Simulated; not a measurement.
**LuAl2Ge2**

Level of theory: DFT, PBE with spin–orbit coupling, two-component spinors; plane waves to 420 eV with PAW datasets, Γ-centred 8×8×6 mesh, 0.05 eV Gaussian smearing. The datasets are the program's generated set soft_2.

```yaml
crystal:
  lattice:
    - [4.27932, 0.00000, 0.00000]
    - [-2.13966, 3.70600, 0.00000]
    - [0.00000, 0.00000, 6.43512]
  atoms:
    - { symbol: Lu, position: [0.00000, 0.00000, 0.00000] }
    - { symbol: Al, position: [0.33333, 0.66667, 0.65068] }
    - { symbol: Al, position: [0.66667, 0.33333, 0.34932] }
    - { symbol: Ge, position: [0.33333, 0.66667, 0.25126] }
    - { symbol: Ge, position: [0.66667, 0.33333, 0.74874] }
```

The chain of runs began from a cell as deposited in COD, expanded in volume.

The cell has space group P-3m1 (read at 0.01 Å). In it the stress is 0.00, 0.00, 0.00, 0.00, 0.00, 0.00 GPa and the largest force component 0.002 eV/Å. Each change below starts from this cell, without further relaxation. Stress is in GPa, positive in compression, in the order xx, yy, zz, yz, xz, xy; energies are counted from the cell above and are free energies with the smearing's entropy, which match forces and stress in a metal.

Task: What happens when atom 3 (Al) is moved by 0.20 Å along x?

Result: The energy changes by 118.9 meV per cell, and the force on it along the shift is -1.216 eV/Å (−F/u = 6.08 eV/Å²). Stress: 1.04, 0.43, 0.02, -0.17, -0.96, 1.98.
```tsv
atom	Fx (eV/Å)	Fy	Fz
Lu1	0.073	-0.024	0.024
Al2	0.036	0.008	0.003
Al3	-1.216	-0.251	0.163
Ge4	1.088	0.266	-0.153
Ge5	0.019	0.001	-0.037
```
In a harmonic crystal the energy would rise by −½F·u = ½ × 6.08 × 0.20² eV = 121.6 meV, which matches.

Task: What stress follows from an engineering strain of -1 % in xx, atoms carried along?

Result: 1.17, 0.64, 0.46, -0.20, 0.00, 0.00 GPa; the energy changes by 3.6 meV per cell.
```tsv
atom	Fx (eV/Å)	Fy	Fz
Lu1	0.000	0.000	0.000
Al2	0.000	0.066	-0.025
Al3	0.000	-0.066	0.025
Ge4	0.000	0.055	-0.006
Ge5	0.000	-0.055	0.006
```
The change of the stress over the strain gives a clamped-atom stiffness of about 117 GPa for this component, a secant value that lies under the elastic constant in tension and over it in compression, by several per cent for each per cent of strain.
In a harmonic crystal the energy would rise by V(½Cε² − σ₀ε), with σ₀ the stress of the unstrained cell, = 3.7 meV, which matches.

Time and hardware: 3 timed runs behind this (inputs of 5 atoms) took 27 to 96 s of wall time each, on 4 threads of Intel Xeon 6975P-C (Granite Rapids). Launch command: `dft run input.yaml --threads 4 --pin off --max-ram 8192MiB --backend cpu --events-out ev --progress --plain --runs-dir out`. The hosts were shared with other jobs. The program was a development build.
